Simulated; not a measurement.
**Relaxation of VAu4, step by step**

Method: PBE, scalar-relativistic; collinear spin; PAW, 420 eV, 8×8×8 k-mesh, Gaussian smearing of 0.05 eV. The datasets are the program's generated set soft_2.

The chain of runs began from a structure of the Materials Project database, expanded in volume; all values here are this work's own. Such entries can be computed or ordered models and not known phases.

```yaml
crystal:
  lattice:
    - [-3.2455251747, 3.2455251747, 2.01502802]
    - [3.2455251747, -3.2455251747, 2.01502802]
    - [3.2455251747, 3.2455251747, -2.01502802]
  atoms:
    - { symbol: Au, position: [0.39658358, 0.20474355, 0.60132713] }
    - { symbol: Au, position: [0.60341642, 0.79525645, 0.39867287] }
    - { symbol: Au, position: [0.79525645, 0.39658358, 0.19184003] }
    - { symbol: Au, position: [0.20474355, 0.60341642, 0.80815997] }
    - { symbol: V, position: [0.0, 0.0, 0.0], spin: 1.0 }
basis:
  ecutwfc: 420
  ecutrho_ratio: 4
kpoints:
  mp_grid: { grid: [8, 8, 8] }
hamiltonian:
  xc: pbe
scf:
  occupations: { method: gaussian, width: 0.05 }
output:
  forces: true
  stress: true
  eigenvalues: true
  populations: true
magnetization:
  spin_polarized: true
relax:
  f_tol: 0.01
  max_steps: 60
  cell: { stress_tol: 0.04 }
```

Launched as:
```sh
dft run input.yaml --threads 4 --pin off --max-ram 7168MiB --backend cpu --events-out ev --progress --plain --runs-dir out
```

Positions (Å) and forces (eV/Å) at the first step:

```xyz
5
Lattice="-3.246 3.246 2.015 3.246 -3.246 2.015 3.246 3.246 -2.015" Properties=species:S:1:pos:R:3:forces:R:3 pbc="T T T"
Au    1.329    2.574    0.000    0.067   -0.025    0.000
Au    1.917    0.671    2.015   -0.067    0.025    0.000
Au   -0.671    1.917    2.015   -0.025   -0.067    0.000
Au    3.917    1.329    0.000    0.025    0.067    0.000
V     0.000    0.000    0.000    0.000    0.000    0.000
```

**Question.** Where does the relaxation end?

**Answer.** After 4 further evaluations the energy is 1.2 meV/atom lower and the largest force component 0.001 eV/Å; space group I4/m.
```xyz
5
Lattice="-3.258 3.258 2.023 3.258 -3.258 2.023 3.258 3.258 -2.023" Properties=species:S:1:pos:R:3 pbc="T T T"
Au    1.340    2.581    0.000
Au    1.917    0.676    2.023
Au   -0.676    1.917    2.023
Au    3.934    1.340    0.000
V     0.000    0.000    0.000
```

The course:

```
step  E − E(end) (meV/atom)  largest force component (eV/Å)  P (GPa)  a (Å)  b (Å)  c (Å)  accepted
   1                   1.18                           0.067     1.65  5.013  5.013  5.013       yes
   2                   4.07                           0.091    -2.77  5.068  5.068  5.068        no
   3                   0.08                           0.006    -0.12  5.033  5.033  5.033       yes
   4                   0.07                           0.001     0.00  5.032  5.032  5.032       yes
   5                   0.00                           0.001    -0.01  5.032  5.032  5.032       yes
```

Late in the path the plane-wave basis is renewed for the changed cell, which shifts energy and pressure at the same geometry (Pulay error), so rows before the renewal hold an offset.

Step 4 in full:

```xyz
5
Lattice="-3.258 3.258 2.023 3.258 -3.258 2.023 3.258 3.258 -2.023" Properties=species:S:1:pos:R:3:forces:R:3 pbc="T T T"
Au    1.340    2.581    0.000    0.000    0.001    0.000
Au    1.917    0.676    2.023    0.000   -0.001    0.000
Au   -0.676    1.917    2.023    0.001    0.000    0.000
Au    3.934    1.340    0.000   -0.001    0.000    0.000
V     0.000    0.000    0.000    0.000    0.000    0.000
```

Cost: 60 s on 4 threads of Arm Neoverse V2, with other jobs on the host, peak memory 0.79 GiB.

 Scalar-relativistic only: spin–orbit splittings of the heavy atoms' levels are missing. Site moments are of spin, integrated over atomic spheres.
